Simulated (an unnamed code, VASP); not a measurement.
# Sc: VASP beside the unnamed code

```
Sc
1.0
    -1.65664    1.65664    1.65664
     1.65664   -1.65664    1.65664
     1.65664    1.65664   -1.65664
Sc
1
Direct
  0.00000 0.00000 0.00000
```

Alike in both runs: task relaxation of cell and atoms; functional PBEsol; k mesh 8 × 8 × 8; occupations gaussian, width 0.1 eV; no spin polarisation.

```csv
,VASP,unnamed code
version,VASP 6.6.1,unnamed code
potentials or method,"VASP PAW PBE potentials, release 64 (Sc_sv)","scalar-relativistic, plane waves, PAW"
plane-wave cutoff (eV),600,420
valence electrons in the cell,11,11
```

VASP gave:

- gap on the k mesh at the Fermi level, each at its own relaxed structure (eV): none
- relaxed volume (Å³/atom): 23.78
- relaxed cell length with the largest relative difference (Å): 3.138
- energy change over the relaxation (meV/atom): -339

**Question.** Estimate the unnamed code's values.

**Answer.** gap on the k mesh at the Fermi level, each at its own relaxed structure (eV): none; relaxed volume (Å³/atom): 23.86; relaxed cell length with the largest relative difference (Å): 3.141; energy change over the relaxation (meV/atom): -336.

A gap of «none» marks a metal or a gap that the smearing closes.

Caveats: the volume moved by over 15 % (VASP); the PAW data sets were made with another functional, which shifts forces and pressure a little (VASP).

Cost of the runs:

- unnamed code: 4.7 s of wall time on 1 thread (processor not recorded), started by `dft run input.yaml --threads 1 --pin off --max-ram 1331MiB --backend cpu --events-out ev --progress --plain --runs-dir out`.

Each run was timed once on a shared host, so it is rough. The unnamed code's time covers its whole relaxation, of 5 steps. The unnamed code was a development build. These times show the scale of the cost.
